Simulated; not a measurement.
A calculation with the program of ThSi2Pt2 (native input, Cartesian positions):

Contents of input.yaml:

```yaml
crystal:
  lattice:
    - [-2.12755, 2.12755, 4.8922]
    - [2.12755, -2.12755, 4.8922]
    - [2.12755, 2.12755, -4.8922]
  atoms:
    - { symbol: Th, position_ang: [0.0, 0.0, 0.0] }
    - { symbol: Pt, position_ang: [2.12755, 0.0, 2.4461] }
    - { symbol: Pt, position_ang: [0.0, 2.12755, 2.4461] }
    - { symbol: Si, position_ang: [0.0, 0.0, 6.11525] }
    - { symbol: Si, position_ang: [0.0, 0.0, 3.66915] }
hamiltonian:
  xc: revpbe
  pseudopotentials: { kind: paw_fr }
  dispersion: d4
  hubbard:
    sites:
      - { species: Pt, l: d, u_eff: 4.0 }
      - { species: Th, l: f, u_eff: 7.0 }
    projectors: ortho-atomic
magnetization:
  noncollinear: true
  spin_orbit: true
kpoints:
  mp_grid: { grid: [9, 9, 9] }
scf:
  occupations: { method: gaussian, width: 0.1 }
  n_extra_bands: 12
output:
  forces: true
  stress: true
  eigenvalues: true
  dos: { projected: false, de: 0.05, nscf_kmesh: { grid: [14, 14, 14] } }
```

Potentials or basis: built-in PAW.

Command:

```console
$ dft run input.yaml --threads 2 --pin off --max-ram 5120MiB --backend cpu --events-out ev --progress --plain --runs-dir out
```

Write the same calculation in another form: native input, structure typed inline.

As run:

Contents of input.yaml:

```yaml
crystal:
  lattice:
    - [-2.12755, 2.12755, 4.8922]
    - [2.12755, -2.12755, 4.8922]
    - [2.12755, 2.12755, -4.8922]
  atoms:
    - { symbol: Th, position: [0.0, 0.0, 0.0] }
    - { symbol: Pt, position: [0.25, 0.75, 0.5] }
    - { symbol: Pt, position: [0.75, 0.25, 0.5] }
    - { symbol: Si, position: [0.625, 0.625, 0.0] }
    - { symbol: Si, position: [0.375, 0.375, 0.0] }
hamiltonian:
  xc: revpbe
  pseudopotentials: { kind: paw_fr }
  dispersion: d4
  hubbard:
    sites:
      - { species: Pt, l: d, u_eff: 4.0 }
      - { species: Th, l: f, u_eff: 7.0 }
    projectors: ortho-atomic
magnetization:
  noncollinear: true
  spin_orbit: true
kpoints:
  mp_grid: { grid: [9, 9, 9] }
scf:
  occupations: { method: gaussian, width: 0.1 }
  n_extra_bands: 12
output:
  forces: true
  stress: true
  eigenvalues: true
  dos: { projected: false, de: 0.05, nscf_kmesh: { grid: [14, 14, 14] } }
```

Potentials or basis: built-in PAW.

Command:

```console
$ dft run input.yaml --threads 2 --pin off --max-ram 5120MiB --backend cpu --events-out ev --progress --plain --runs-dir out
```

Both were run:

|  | native input, Cartesian positions | native input, structure typed inline |
| --- | --- | --- |
| Pressure | 3.7 GPa | 3.7 GPa |
| Largest force | 0.833 eV/Å | 0.833 eV/Å |
| Band gap on the k mesh | none (metal or under the smearing width) | none (metal or under the smearing width) |
| Density of states at the Fermi level | 1.87 states/eV per cell | 1.87 states/eV per cell |

Keys that steer only the numerical path or the files written may differ.

Caveat: the magnetic or orbital state may not be the lowest; the cell's inner coordinates are idealised or old, which leaves forces on the atoms; U without spin polarisation on a metal has little footing; pairwise dispersion overbinds metals, which lowers pressure and volume; the PAW data sets come from PBE, with cores solved anew for the run's functional, which leaves a small shift of forces and pressure; the U is typed as a test and isn't derived for this compound.

Cost: two timed runs behind this (inputs of 5 atoms) took 3.9 min of wall time each, on 2 threads of Arm Neoverse V2. The hosts were shared, so the times are rough. The program was a development build.
